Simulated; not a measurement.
# Bi (P2_1/m): further runs, part 2 of 2

The steps go on from the part before.

### 3 Phonons, PBEsol

Contents of input.yaml:

```yaml
crystal:
  lattice:
    - [4.6584121839, 0.0, 0.0]
    - [0.0, 4.52638858, 0.0]
    - [-0.3459734563, 0.0, 6.5119480672]
  atoms:
    - { symbol: Bi, position: [0.25137492, 0.25, 0.74873338] }
    - { symbol: Bi, position: [0.74862508, 0.75, 0.25126662] }
    - { symbol: Bi, position: [0.24988769, 0.25, 0.24888033] }
    - { symbol: Bi, position: [0.75011231, 0.75, 0.75111967] }
hamiltonian:
  xc: pbesol
  pseudopotentials: { kind: paw }
kpoints:
  mp_grid: { grid: [6, 6, 4] }
scf:
  occupations: { method: fermi_dirac, width: 0.05 }
phonons:
  method: dfpt
```

Potentials or basis: built-in PAW.

Command:

```bash
$ dft run input.yaml --threads 2 --pin off --max-ram 5632MiB --backend cpu --events-out ev --progress --plain --runs-dir out
```

Log:

```text
Warning: RAYON_NUM_THREADS=2 ignored (pool sized by the plan → 2); use --threads N
zone centre: on kpoints.mp_grid the ground state, and the responses unless they are solved on pairs of k-points, stand on 56 of the mesh's 144 k-points, reduced under 2 symmetry operations, with k and −k counted as one. Each operation leaves every solved displacement unchanged or reverses it
Engine: dft, x86_64-unknown-linux-gnu
Pseudopotentials: kind: paw
Pseudopotential: Bi, paw, valence charge 15, recommended cutoff 420 eV (normal), Bi.paw
Functional definition: PBEsol
  exchange = pbesol_x
  correlation = pbesol_c
Crystal: 4 atoms, lattice volume = 137.310 Å³
[... 45 lines left out ...]
  E_smearing   = -0.024002  (= −TS)
  E_closure    = 0.000000  (closes the sum)
  Σ components = -48967.846579   (vs F -48967.846579, Δ=0.00e0)
--- Band table (eV; the first three rows and the last of 56) ---
  k-point 0: bands = ["-13.0002", "-12.9877", "-12.9872", "-12.8648", "-12.8543", "-12.8442", "-12.8430", "-12.8412", "-12.7540", "-12.7488", "-12.7431", "-12.7409", "-12.7192", "-12.6710", "-12.6682", "-12.6678", "-12.6643", "-12.5516", "-12.5467", "-12.5448", "-3.2182", "-1.3537", "0.5696", "2.4226", "4.9327", "6.6542", "6.9464", "8.1813", "8.6839", "8.7916", "12.5971", "12.9408", "13.0333", "13.2042", "14.8363", "14.8477", "14.9719", "15.4496", "15.5123", "16.1590", "16.2436", "16.7298"]
  k-point 1: bands = ["-12.9983", "-12.9891", "-12.9492", "-12.8626", "-12.8541", "-12.8307", "-12.8267", "-12.8030", "-12.7675", "-12.7563", "-12.7558", "-12.7371", "-12.7324", "-12.6801", "-12.6797", "-12.6700", "-12.6654", "-12.5888", "-12.5509", "-12.5474", "-3.0268", "-1.7567", "0.7538", "2.0089", "5.8486", "6.8514", "7.1447", "8.0157", "8.3468", "9.5997", "10.9047", "12.7882", "13.2419", "13.3608", "14.2842", "14.4925", "14.6039", "14.8437", "15.8075", "16.1580", "16.8210", "17.6618"]
  k-point 2: bands = ["-12.9937", "-12.9936", "-12.8580", "-12.8580", "-12.8572", "-12.8560", "-12.7969", "-12.7962", "-12.7916", "-12.7912", "-12.7089", "-12.7085", "-12.7082", "-12.7076", "-12.6945", "-12.6931", "-12.6678", "-12.6677", "-12.5492", "-12.5491", "-2.4861", "-2.4824", "1.2796", "1.2851", "7.3810", "7.3865", "7.6812", "7.6837", "8.0678", "8.0728", "11.9179", "11.9311", "13.3581", "13.3615", "13.8014", "13.8079", "13.9147", "13.9218", "17.4491", "17.4572", "17.5647", "17.5682"]
  k-point 55: bands = ["-12.8999", "-12.8999", "-12.8993", "-12.8993", "-12.8057", "-12.8057", "-12.8051", "-12.8051", "-12.7509", "-12.7509", "-12.7509", "-12.7509", "-12.7007", "-12.7007", "-12.7001", "-12.7001", "-12.6542", "-12.6542", "-12.6534", "-12.6534", "-0.5985", "-0.5985", "-0.5939", "-0.5939", "5.6749", "5.6749", "5.6781", "5.6781", "10.0244", "10.0244", "10.0331", "10.0331", "15.2616", "15.2616", "15.2635", "15.2635", "15.7633", "15.7633", "15.7718", "15.7718", "20.5144", "20.5144"]
--- Phonons (Γ-DFPT): 6 representative perturbations + reference, on 56 of 144 k-points (Σ response iterations 18) ---
  k mesh reduced under 2 symmetry operations, with k and −k counted as one. Each operation leaves every solved displacement unchanged or reverses it
  ASR residual: 6.060e-5 → 0.000e0 eV/Å²; symmetrization residual: 1.795e-5 eV/Å²
  ASR residual per site (eV/Å²): 6.06e-5 6.06e-5 5.10e-5 5.10e-5
  Γ frequencies (cm⁻¹): -100.23 -89.12 -87.49 -19.14 -2.57 0.00 0.00 0.00 15.16 23.15 24.77 38.34
  non-analytic LO–TO correction: not included (Born effective charges unavailable; polar crystals: no LO–TO splitting at Γ)
```

second_order_force_constants.tsv:

```text
# format = dft-second-order-force-constants/2
[... 35 lines left out ...]
1	1	0	0	0	1	-1.7921357364849482e0	4.920283588164475e-17	2.2158987334202174e-1	4.920283588164475e-17	-1.1890746991734817e0	-3.2645318603296664e-16	2.2158987334202176e-1	-3.2645318603296664e-16	-1.4702144469718952e0
[... 8 lines left out ...]
3	2	0	0	0	2	-2.004649923600827e0	-3.635787226942832e-19	-1.637413000056526e-3	-3.6357872269468073e-19	-1.75126614328881e0	-3.6568359480588677e-16	-1.637413000056526e-3	-3.6568359480588677e-16	-1.6468925013032567e0
3	3	0	0	0	3	-1.7900043026769876e0	4.923019660449785e-17	2.217130950832812e-1	4.923019660449785e-17	-1.1896965721898742e0	-3.2638995980656477e-16	2.217130950832812e-1	-3.2638995980656477e-16	-1.469929701362276e0
```

It took 1.7 min on 2 threads of Intel Xeon Platinum 8259CL at 2.50GHz (Skylake/Cascade Lake), shared host; peak memory 1.3 GiB.

What came out:

* Free energy: -48967.8466 eV
* Band gap on the k mesh: none (metal or under the smearing width)
* Highest phonon frequency at Γ: 38 cm⁻¹
* Most unstable mode: 100i cm⁻¹

Phonon frequencies in cm⁻¹ (negative: imaginary):
| q point | frequencies |
| --- | --- |
| (0.000, 0.000, 0.000) | -100 -89 -87 -19 -3 0 0 0 15 23 25 38 |

Caveat: some modes are imaginary; spin-orbit coupling is left out, which moves the levels of the heavy elements; the PAW data sets come from PBE, with cores solved anew for the run's functional, which leaves a small shift of forces and pressure.

### 4 Elastic constants, PBEsol

input.yaml: that of step 3 with these lines changed.

```diff
@@ -17,3 +17,7 @@
   occupations: { method: fermi_dirac, width: 0.05 }
-phonons:
-  method: dfpt
+output:
+  forces: true
+  stress: true
+elastic:
+  mode: relaxed_ion
+  stencil: two_point
```

Command:

```bash
$ dft run input.yaml --threads 2 --pin off --max-ram 5632MiB --backend cpu --events-out ev --progress --plain --runs-dir out
```

It took 18 min on 2 threads of Intel Xeon Platinum 8259CL at 2.50GHz (Skylake/Cascade Lake), shared host; peak memory 0.79 GiB.

The run converged. Its results:

```
Free energy            : -48967.8505 eV
Pressure               : -1.4 GPa
Band gap on the k mesh : none (metal or under the smearing width)
Voigt bulk modulus     : 37 GPa
```

Stress tensor (GPa, compression positive):
```
-1.95  0.00  0.21
 0.00 -1.34  0.00
 0.21  0.00 -0.92
```

Levels at points of the mesh, in eV from the Fermi level:
```
              k point  band 26  band 27  band 28  band 29  band 30  band 31  band 32  band 33  band 34  band 35
   (0.00, 0.00, 0.00)    -3.20    -2.99    -1.74    -1.22    -1.13     2.70     3.06     3.15     3.30     4.31
  (0.00, 0.00, -0.50)    -2.44    -2.32    -2.16    -2.00    -1.72     1.69     2.36     3.31     3.47     3.69
  (0.00, -0.50, 0.00)    -3.43    -1.24    -1.24    -1.03    -1.03     0.72     0.72     0.79     0.79     4.48
 (0.00, -0.50, -0.50)    -0.83    -0.61    -0.61    -0.56    -0.56    -0.29    -0.29     0.05     0.05     0.25
  (-0.50, 0.00, 0.00)    -3.45    -1.02    -0.96    -0.93    -0.82     0.93     0.97     0.98     1.05     4.24
 (-0.50, 0.00, -0.50)    -0.75    -0.69    -0.38    -0.25    -0.24    -0.08    -0.05     0.07     0.09     0.29
 (-0.50, -0.50, 0.00)    -4.99    -3.30    -3.30    -2.92    -2.92     2.38     2.38     5.04     5.04     5.14
(-0.50, -0.50, -0.50)    -4.36    -4.18    -4.18    -0.12    -0.12     0.35     0.35     5.08     5.08     5.09
```

Elastic tensor in Voigt notation (GPa, in the Cartesian axes of the cell as first typed):
```
 55  40  18   0   4   0
 40  54  19   0   3   0
 19  19  73   0 -12   0
  0   0   0  -2   0  -2
  4   4 -12   0   7   0
  0   0   0  -2   0  45
```

Caveat: the elastic tensor has a negative eigenvalue, so either the cell is unstable as it stands or the mesh is too thin; spin-orbit coupling is left out, which moves the levels of the heavy elements; the PAW data sets come from PBE, with cores solved anew for the run's functional, which leaves a small shift of forces and pressure.

### 5 Summary

| task | spin | points for each segment of the path | atoms under strain | gap on the mesh (eV) | pressure (GPa) |
| --- | --- | --- | --- | --- | --- |
| band structure | SOC, no magnetisation | 14 | - | none | -0.2 |
| phonons | off | - | - | none | - |
| elastic constants | off | - | relaxed | none | -1.4 |

Alike in all rows: level PBEsol; potentials or basis built-in PAW; cell as given; k mesh 6 × 6 × 4; cutoff (eV) 420; smearing fermi-dirac 0.05 eV.

Caveats: the PAW data sets come from PBE, with cores solved anew for the run's functional, which leaves a small shift of forces and pressure; spin-orbit coupling is left out, which moves the levels of the heavy elements (some runs); some modes are imaginary (some runs); the elastic tensor has a negative eigenvalue, so either the cell is unstable as it stands or the mesh is too thin (some runs).

Absolute energies hang on the potentials; compare differences alone.
